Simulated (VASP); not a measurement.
Th3P4:

```xyz
14
Lattice="-4.3085 4.3085 4.3085 4.3085 -4.3085 4.3085 4.3085 4.3085 -4.3085" Properties=species:S:1:pos:R:3 pbc="T T T"
Th    3.2314    0.0000    2.1543
Th    2.1543    3.2314    0.0000
Th    1.0771    0.0000    6.4628
Th    6.4628    1.0771    0.0000
Th    0.0000    2.1543    3.2314
Th    0.0000    6.4627    1.0771
P     0.6819    0.6819    0.6819
P    -1.4723    1.4723    5.7808
P    -0.6819    3.6266    0.6819
P     5.7808   -1.4723    1.4723
P     0.6819   -0.6819    3.6266
P     2.8362    2.8362    2.8362
P     3.6266    0.6819   -0.6819
P     1.4723    5.7808   -1.4723
```

The cell isn't the ideal one: ions relaxed at fixed cell.

Base run:

- Program: VASP 6.6.1
- Functional: PBE
- Potentials or basis: VASP PAW PBE potentials, release 64 (Th, P)
- Cutoff: 520 eV
- k mesh: 4 × 4 × 4
- Occupations: fermi-dirac, width 0.02 eV
- Spin: no spin polarisation

Its results: band gap on the k mesh 0.23 eV, indirect (least direct gap 0.45 eV); pressure 1.1 GPa; largest force 0.020 eV/Å.

The run is repeated on the same cell with these changes: functional from PBE to r2SCAN; further incar settings from ALGO = Fast; EDIFF = 1e-06; NBANDS = 69 to ALGO = Normal; EDIFF = 1e-08; NBANDS = 69. What comes out?

Band gap on the k mesh 0.50 eV, indirect (least direct gap 0.65 eV); pressure 2.1 GPa; largest force 0.053 eV/Å.

Caveats: spin-orbit coupling is left out, which moves the levels of the heavy elements; the PAW data sets were made with another functional, which shifts forces and pressure a little (some runs).

A k mesh can miss the band edges.

Of two timed runs behind this (inputs of 14 atoms), the shorter needed 9.4 min of wall time and the longer 16 min, on one MPI rank of AMD EPYC 9R45 (Zen 5). For example: PBE single point, 9.4 min. Launch command: `mpirun -np 1 vasp_std > vasp.out`. The hosts were shared, so the times are rough.
